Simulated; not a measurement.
A run of the program is set up as follows.

Contents of input.yaml:

```yaml
crystal:
  lattice: { a: 2.83415414, b: 2.83415414, c: 3.14606891, alpha: 90.0, beta: 90.0, gamma: 90.0 }
  space_group: 123
  reduce_to_primitive: true
  atoms:
    - { symbol: Ta, wyckoff: "1d", position: [0.5, 0.5, 0.5] }
    - { symbol: Ru, wyckoff: "1a", position: [0.0, 0.0, 0.0] }
hamiltonian:
  xc: r2scan0
  pseudopotentials: { kind: paw, partial_waves: polarizable }
kpoints:
  mp_grid: { grid: [7, 7, 6] }
scf:
  occupations: { method: fermi_dirac, width: 0.15 }
  n_extra_bands: 6
output:
  forces: true
  stress: true
  eigenvalues: true
  dos: { projected: true, de: 0.05 }
```

Potentials or basis: built-in PAW polarizable.

Run with:

```console
$ dft run input.yaml --threads 1 --pin off --max-ram 2560MiB --backend cpu --events-out ev --progress --plain --runs-dir out
```

Q: What does it give for the density of states at the Fermi level?

A: 0.92 states/eV per cell.

Q: What does it give for the band gap on the k mesh?

A: None (metal or under the smearing width).

Q: Predict the pressure.

A: 89.1 GPa.

Stress tensor (GPa, compression positive):
```
91.90  0.00  0.00
 0.00 91.90  0.00
 0.00  0.00 83.49
```

Caveat: the PAW data sets come from PBE, with cores solved anew for the run's functional, which leaves a small shift of forces and pressure; the thresholds are loose for stress. Spin-orbit coupling is left out, which matters for the levels of Ta.

Time and hardware: the run behind this (2 atoms in its input) needed 43 s of wall time on one thread of Intel Xeon 6975P-C (Granite Rapids). The host was shared with other jobs. The program was a development build.
